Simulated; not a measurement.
Ti3AlC:

```xyz
5
Lattice="4.1699 0.0000 0.0000 0.0000 4.1699 0.0000 0.0000 0.0000 4.1699" Properties=species:S:1:pos:R:3 pbc="T T T"
Ti    0.0000    2.0850    2.0850
Ti    2.0850    0.0000    2.0850
Ti    2.0850    2.0850    0.0000
Al    0.0000    0.0000    0.0000
C     2.0850    2.0850    2.0850
```

The cell comes from a database or a generator and needn't be the stable form of this composition.

| Item | Value |
| --- | --- |
| Program | unnamed code |
| Task | relaxation of cell and atoms |
| Functional | LDA |
| Potentials or basis | built-in PAW |
| Cutoff | 420 eV (not typed: the program's choice for these potentials) |
| k mesh | 5 × 5 × 5 |
| Occupations | fermi-dirac, width 0.05 eV |
| Spin | no spin polarisation |

At the start: volume 14.50 Å³/atom.

Task: How do energy, volume and symmetry change on relaxing?

Result: It ends after 7 steps and the volume is 13.84 Å³/atom (-4.5 %); space group Pm-3m (No. 221, to 0.05 Å).

Step by step:
```csv
step,energy change (eV),largest force (eV/Å),volume (Å³)
1,0.0000,0.0000,72.51
2,-0.0775,0.0000,68.65
3,-0.0797,0.0000,69.28
4,-0.0797,0.0000,69.24
5,-0.0777,0.0000,69.24
6,-0.0777,0.0000,69.22
7,-0.0776,0.0000,69.22
```

Final structure:
```cif
data_structure
_symmetry_space_group_name_H-M 'P 1'
_symmetry_Int_Tables_number 1
_cell_length_a 4.1059
_cell_length_b 4.1059
_cell_length_c 4.1059
_cell_angle_alpha 90.000
_cell_angle_beta 90.000
_cell_angle_gamma 90.000
_cell_volume 69.22
loop_
_atom_site_label
_atom_site_type_symbol
_atom_site_fract_x
_atom_site_fract_y
_atom_site_fract_z
_atom_site_occupancy
Ti1 Ti 0.00000 0.50000 0.50000 1
Ti2 Ti 0.50000 0.00000 0.50000 1
Ti3 Ti 0.50000 0.50000 0.00000 1
Al1 Al 0.00000 0.00000 0.00000 1
C1 C 0.50000 0.50000 0.50000 1
```

Caveat: the plane-wave basis is chosen anew once the cell has moved, so the energies of steps on either side of that aren't comparable; the PAW data sets come from PBE, with cores solved anew for the run's functional, which leaves a small shift of forces and pressure.

Timing: the LDA cell relaxation behind this (5 atoms in its input) took 6 s (wall time) on 2 threads of Arm Neoverse V1, with a peak memory of 0.33 GiB. Launch command: `dft run input.yaml --threads 2 --pin off --max-ram 5632MiB --backend cpu --events-out ev --progress --plain --runs-dir out`. The host was shared, so the time is rough. The program was a development build.
